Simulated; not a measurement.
## SrC₂: ε∞ with and without local fields

Plane-wave DFT with scalar-relativistic PAW potentials. The crystal relaxes under PBE to I4/mmm with a = 4.123 Å, c = 6.806 Å, 19.28 Å³/atom. No spin polarisation.

A sum over independent transitions (PBE, gap on the mesh 1.70 eV) gives a mean ε∞ of 4.02.

**Question.** What does self-consistent linear response to a field give, and why do the two differ?

**Answer.** 3.54, which is 11.9 % lower. The response calculation lets the induced density act back: the Hartree local fields oppose the polarisation and lower ε∞, more so where the density is uneven, while the exchange-correlation kernel raises it again by part of that. The net effect here is a decrease, as usual.

Time and hardware: 3 timed runs behind this needed 13 s to 5.5 min of wall time each, on 1 to 2 threads of various Arm Neoverse and Intel Xeon processors. The hosts were shared with other jobs. The program was a development build.
